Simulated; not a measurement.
## Could TiB exist in this structure?

Plane-wave DFT with scalar-relativistic PAW potentials. The crystal relaxes under PBE to F-43m with a = 4.960 Å, 15.25 Å³/atom. No spin polarisation.

```
Ti B
1.0
     0.00000    2.47982    2.47982
     2.47982    0.00000    2.47982
     2.47982    2.47982    0.00000
Ti B
1 1
Direct
  0.75000 0.75000 0.75000
  0.00000 0.00000 0.00000
```

**Question.** Test it against the elements, against displacements at the zone centre and against strain.

**Answer.**
- Energy over the elements: 0.711 eV/atom (PBE, standard states in the same functional, gases uncorrected)
- Optical modes at Γ: all 3 real, at 532 cm⁻¹ (PBEsol, no gap at this level, so no LO-TO term)
- Least eigenvalue of the elastic tensor: -42 GPa (PBEsol, smearing 0.15 eV on a cell relaxed with it; where the run has no gap this value hangs on mesh and smearing)

It fails: it lies above its elements; a homogeneous strain lowers the energy. As a saddle point it would distort to lower symmetry at 0 K, though thermal motion sometimes holds such a structure on average at high temperature. The modes and the tensor belong to cells relaxed at their own level (14.83 Å³/atom for the tensor), not to the cell shown.

Cost: 7 timed runs behind this took 0.59 s to 2.6 min of wall time each (median 5 s), on 1 to 8 threads of Arm Neoverse V1 or Arm Neoverse V2 (where recorded). Of these: PBE cell relaxation, 4.3 s on 2 threads; PBEsol elastic-constant run, 2.6 min on one thread. Each time covers all that its run computed. Some hosts were shared, so the times are rough. The program was a development build.
